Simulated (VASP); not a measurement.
# FeSi2 (Linzhiite): single point with r2SCAN

The system is FeSi2 (Linzhiite).

```
Fe Si
1.0
     2.68400    0.00000    0.00000
     0.00000    2.68400    0.00000
     0.00000    0.00000    5.12800
Fe Si
1 2
Direct
  0.00686 0.02046 0.99514
  0.49229 0.48380 0.71264
  0.51074 0.48557 0.27823
```

The cell isn't the ideal one: grid = ENCUT=900 k=9x9x5 ISMEAR=0 SIGMA=0.02 PREC=Accurate EDIFF=1e-08 LREAL=False ADDGRID=False LASPH=True; atoms moved at random, drawn with an rms of 0.1 Å.

- Program: VASP 6.6.1
- Task: single point
- Functional: r2SCAN
- Potentials or basis: VASP PAW PBE potentials, release 64 (Fe, Si)
- Cutoff: 900 eV
- k mesh: 9 × 9 × 5
- Occupations: gaussian, width 0.02 eV
- Spin: collinear spin, ferromagnetic start
- Starting moments: [3.0, 0.0, 0.0] μB
- Further INCAR settings: ADDGRID = False; ALGO = Normal; EDIFF = 1e-08; NBANDS = 19

```
Pressure                                              : -1.7 GPa
Largest force                                         : 2.031 eV/Å
Band gap on the k mesh                                : none (metal or under the smearing width)
Net moment                                            : 0.12 μB per cell
Site moments                                          : Fe +0.13; Si -0.00 μB
Valence electrons inside the program's atomic spheres : Fe 7.77; Si 1.65
```

Forces on the atoms (eV/Å):
```
Fe  -0.105 -0.684  0.037
Si   0.154  0.354  1.967
Si  -0.049  0.330 -2.004
```

Stress tensor (GPa, compression positive):
```
-3.56  0.24 -1.08
 0.24 -3.61 -0.14
-1.08 -0.14  1.92
```

Levels at points of the mesh, in eV from the Fermi level:
Spin up:
| k point | band 6 | band 7 | band 8 | band 9 | band 10 | band 11 |
| --- | --- | --- | --- | --- | --- | --- |
| (0.00, 0.00, 0.00) | -1.49 | -1.46 | -0.69 | 4.85 | 4.87 | 7.01 |
Spin down:
| k point | band 6 | band 7 | band 8 | band 9 | band 10 | band 11 |
| --- | --- | --- | --- | --- | --- | --- |
| (0.00, 0.00, 0.00) | -1.40 | -1.38 | -0.63 | 4.84 | 4.86 | 7.00 |

It took 24 min on 1 thread of Intel(R) Xeon(R) 6975P-C (Granite Rapids), with other jobs on the host, peak memory 0.62 GiB.

Caveat: the PAW data sets were made with another functional, which shifts forces and pressure a little.
